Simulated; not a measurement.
All numbers below come from an electronic-structure code, DFT PBE, scalar-relativistic, plane waves, PAW. Cutoff 420 eV, Γ-centred meshes of about 0.25 Å⁻¹ or finer for metals and 0.3 Å⁻¹ for insulators (2π included), Gaussian smearing. Collinear spin where magnetic atoms keep a moment.

Temperature and zero-point effects are left out.

Two forms of OsCl4 were relaxed alike.

A. (ferromagnetic moments up to 1.0 μB)

Space group Cmmm (No. 65). a = 8.566 Å, b = 9.779 Å, c = 3.632 Å, α = 90.00°, β = 90.00°, γ = 90.00°
```
atom  site  symmetry       x       y       z
  Os    2c       mmm  0.5000  0.0000  0.5000
  Cl    4h       2mm  0.7653  0.0000  0.5000
  Cl    4i       m2m  0.5000  0.8406  0.0000
```

B. (ferromagnetic moments up to 1.6 μB)

Space group I4/mmm (No. 139). a = 4.860 Å, b = 4.860 Å, c = 13.926 Å, α = 90.00°, β = 90.00°, γ = 90.00°
| atom | site | symmetry | x | y | z |
| --- | --- | --- | --- | --- | --- |
| Os | 2a | 4/mmm | 0.0000 | 0.0000 | 0.0000 |
| Cl | 4e | 4mm | 0.0000 | 0.0000 | 0.1626 |
| Cl | 4c | mmm. | 0.0000 | 0.5000 | 0.0000 |

Question: Which form is favoured at zero pressure, and by what margin per atom?

Answer: A is lower, by 239 meV/atom. A has space group Cmmm (No. 65), 30.4 Å³/atom and a gap of 0.58 eV on its mesh; B has space group I4/mmm (No. 139), 32.9 Å³/atom and no gap. Counting Cl atoms around Os (those within 1.25 times the shortest such distance or 1.15 times the sum of covalent radii), A and B both have Os 6. Both come from trial cells of a structure search. A has the structure into which a cell as deposited in COD relaxes.

Weakly bound directions are ill-defined at this level, which has no dispersion term (Cmmm, I4/mmm), and this can change margins and order among such cells. Spin–orbit coupling, which can matter for Os, is left out. Kohn–Sham gaps at this level usually fall short of measured ones. Another magnetic order may lie lower. Cells relaxed within their symmetry can be saddle points.

Cost: 6 of the runs behind this (PBE cell relaxation; inputs of 5 atoms) took 94 s to 12 min of wall time each (median 4.7 min), on one thread of Arm Neoverse V2. Launch command: `dft run input.yaml --threads 1 --pin off --max-ram 2560MiB --backend cpu --events-out ev --progress --plain --runs-dir out`. The hosts were shared with other jobs. The program was a development build.
